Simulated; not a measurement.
# Two states of NaFeO2

```
Fe Na O
1.0
     5.68933    0.00000    0.00000
     0.00000    7.15780    0.00000
     0.00000    0.00000    5.39343
Fe Na O
4 4 8
Direct
  0.07500 0.12800 0.00000
  0.92500 0.87200 0.50000
  0.42500 0.62800 0.50000
  0.57500 0.37200 0.00000
  0.40000 0.13500 0.50000
  0.60000 0.86500 0.00000
  0.10000 0.63500 0.00000
  0.90000 0.36500 0.50000
  0.05000 0.10000 0.33000
  0.95000 0.90000 0.83000
  0.45000 0.60000 0.83000
  0.55000 0.40000 0.33000
  0.38000 0.12500 0.90000
  0.62000 0.87500 0.40000
  0.12000 0.62500 0.40000
  0.88000 0.37500 0.90000
```

Level: PBE, with U_eff = 6.67 eV on Fe d, U_eff = 2.52 eV on O p (all-electron-ortho-atomic projectors); 420 eV; 3×3×4 Γ-centred mesh; fermi-dirac occupations (width 0.1 eV); the program, fixed geometry.

State A: Fe1 up, Fe2 down, Fe3 up, Fe4 down (collinear spin). State B: Fe1 up, Fe2 up, Fe3 up, Fe4 down (collinear spin).

Question: Compare the two self-consistent states.

Answer: State A is lower by 16.6 meV an atom at zero smearing.

| state | free energy (meV/atom) | largest moment in a small sphere (μB) | net moment (μB/cell) | gap on mesh (eV) | pressure (GPa) | largest force (eV/Å) |
| --- | --- | --- | --- | --- | --- | --- |
| A | 0.0 | 3.73 | 0.00 | 3.77 | 2.7 | 2.39 |
| B | 16.6 | 3.78 | 10.00 | 2.97 | 3.4 | 2.39 |

Origin: a database entry at a rescaled volume. Caveats: an odd or shifted mesh can miss the band edges, so this level's true gap may be smaller; forces this large suggest misplaced atoms in the database entry; atoms or cell far from equilibrium; gaps of Fe, Co and Ni magnets come out low on these datasets.

Run times: of two timed runs behind this (inputs of 16 atoms), the shorter took 2.8 min of wall time and the longer 3.6 min, on 2 threads (processor not recorded). The program was a development build.
